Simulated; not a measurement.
Cs2NaInF6 under changes of volume

One of the cells (17.654 Å³/atom); the others are scaled copies at fixed shape and fractional positions:

```
Cs In Na F
1.0
     0.00000    4.45250    4.45250
     4.45250    0.00000    4.45250
     4.45250    4.45250    0.00000
Cs In Na F
2 1 1 6
Cartesian
  6.6787 6.6787 6.6787
  2.2262 2.2262 2.2262
  0.0000 0.0000 0.0000
  4.4525 4.4525 4.4525
  4.4525 4.4525 6.8658
  4.4525 4.4525 2.0392
  4.4525 6.8658 4.4525
  6.8658 4.4525 4.4525
  4.4525 2.0392 4.4525
  2.0392 4.4525 4.4525
```

| Quantity | Value |
| --- | --- |
| Program | unnamed code |
| Functional | PBE |
| Potentials or basis | built-in PAW |
| Cutoff | 420 eV (not typed: the program's choice for these potentials) |
| k mesh | 5 × 5 × 5 |
| Occupations | fermi-dirac, width 0.05 eV |
| Spin | no spin polarisation |

```tsv
volume (Å³/atom)	energy over the lowest point (meV/atom)	pressure (GPa)	gap on the mesh (eV)	largest force (eV/Å)
16.595	?	?	?	?
16.948	54.09	8.7	6.24	1.693
17.301	36.69	7.0	6.13	1.449
17.654	23.03	5.5	6.01	1.224
18.007	12.55	4.1	5.88	1.016
18.360	4.97	2.8	5.76	0.824
18.713	0.00	1.7	5.64	0.646
```

**Question.** What does the run at 16.595 Å³/atom give?

**Answer.** Energy over the lowest point 75.46 meV/atom; pressure 10.7 GPa; gap on the mesh 6.36 eV; largest force 1.957 eV/Å.

Worked out: A Birch-Murnaghan fit of order 3 (a polynomial in V^(-2/3)) to the other rows has no minimum within the range. It gives 75.57 meV/atom at 16.595 Å³/atom, against the run's 75.46, and -dE/dV = 10.8 GPa, against 10.7. A straight line through the other rows of the gap, of slope -6.11 eV per unit of ln V, extrapolates to 6.38 eV, against the run's 6.36.

Energies are extrapolated to zero smearing.

Caveats: odd divisions of the mesh miss points on the zone boundary, where band edges often lie, so the gap on the mesh can be too wide; spin-orbit coupling is left out, which moves the levels of the heavy elements; forces of over 1 eV/Å show positions far from the minimum, so gaps and moduli don't describe the material at rest (some runs).

A mesh can miss the band edges.

Time and hardware: 7 timed runs behind this (PBE single point; inputs of 10 atoms) took 2.7 to 4 s of wall time each (median 2.9 s), on 4 threads of Arm Neoverse N1. Launch command: `dft run input.yaml --threads 4 --pin off --max-ram 10240MiB --backend cpu --events-out ev --progress --plain --runs-dir out`. The hosts were shared, and the program was a development build.
